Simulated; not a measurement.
Runs of the program on Te2Pd (Merenskyite). It takes space group P-3m1 (No. 164, trigonal). The conventional cell has a = 4.037 Å, b = 4.037 Å, c = 5.126 Å, α = 90.00°, β = 90.00°, γ = 120.00°. Te (site symmetry 3m) is surrounded by 3 Pd at 2.66 Å. Pd (site symmetry -3m) has 6 Te at 2.66 Å as nearest neighbours.

| task | level | spin | cell | k mesh | cutoff (eV) | atoms under strain | points for each segment of the path | gap on the mesh (eV) | pressure (GPa) | relaxed volume (Å³/atom) | largest force (eV/Å) |
| --- | --- | --- | --- | --- | --- | --- | --- | --- | --- | --- | --- |
| phonons | PBE | off | as given | 6 × 6 × 4 | 420 | - | - | none | - | - | - |
| elastic constants | LDA | off | as given | 6 × 6 × 4 | 420 | relaxed | - | none | -1.8 | - | - |
| band structure | revPBE | off | as given | 8 × 8 × 5 | 420 | - | 14 | none | 8.4 | - | 1.00 |
| relaxation of cell and atoms | revPBE | off | relaxed | 8 × 8 × 5 | 420 | - | - | none | 0.0 | 25.97 | - |
| relaxation of cell and atoms | revPBE+D4 | off | relaxed | 8 × 8 × 5 | 420 | - | - | - | 0.0 | 23.64 | - |
| relaxation of cell and atoms | BLYP | off | relaxed | 8 × 8 × 5 | 420 | - | - | - | 0.0 | 28.34 | - |
| relaxation of cell and atoms | RPBE | off | relaxed | 8 × 8 × 5 | 420 | - | - | - | 0.0 | 26.25 | - |
| relaxation of cell and atoms | RPBE+D3(BJ) | off | relaxed | 8 × 8 × 5 | 420 | - | - | none | 0.0 | 19.63 | - |
| band structure | r2SCAN | off | as given | 8 × 8 × 5 | 500 | - | 14 | none | 5.7 | - | (a) |
| band structure | BLYP | off | as given | 8 × 8 × 5 | 420 | - | 14 | none | 13.2 | - | 1.26 |
| band structure | PBEsol | SOC, no magnetisation | as given | 6 × 6 × 4 | 420 | - | 14 | none | 2.6 | - | (b) |
| relaxation of cell and atoms | revPBE+D3(BJ) | off | relaxed | 8 × 8 × 5 | 420 | - | - | - | 0.0 | 23.21 | - |

Alike in all rows: potentials or basis built-in PAW; smearing fermi-dirac 0.05 eV.

Task: Fill in the values left out.

Result: (a) 0.84; (b) 0.72.

Caveats: the PAW data sets come from PBE, with cores solved anew for the run's functional, which leaves a small shift of forces and pressure (some runs); the cell's inner coordinates are idealised or old, which leaves forces on the atoms (some runs); the plane-wave basis is chosen anew once the cell has moved, so the energies of steps on either side of that aren't comparable (some runs); spin-orbit coupling is left out, which moves the levels of the heavy elements (some runs); the volume moved by over 15 % (some runs); elastic constants of metals need much finer meshes, so these are rough (some runs); the volume moved by +18 % from the deposited cell, more than functionals usually miss (some runs).

A k mesh can miss the band edges, and rows without SOC leave out spin-orbit coupling on Pd, Te.

A gap of «none» marks a metal or a gap under the smearing width.

Run times: 12 timed runs behind this took 23 s to 2.7 min of wall time each (median 53 s), on 2 threads of Arm Neoverse V2 or Intel Xeon at 2.5 GHz (Skylake/Cascade Lake). For example: BLYP band structure, 23 s; r2SCAN band structure, 30 s; revPBE+D4 cell relaxation, 35 s; LDA elastic-constant run, 70 s; RPBE cell relaxation, 78 s; PBEsol band structure with spin-orbit coupling, 2.7 min. Launch command: `dft run input.yaml --threads 2 --pin off --max-ram 5632MiB --backend cpu --events-out ev --progress --plain --runs-dir out`. Each time covers all that its run computed. The hosts were shared with other jobs. The program was a development build.
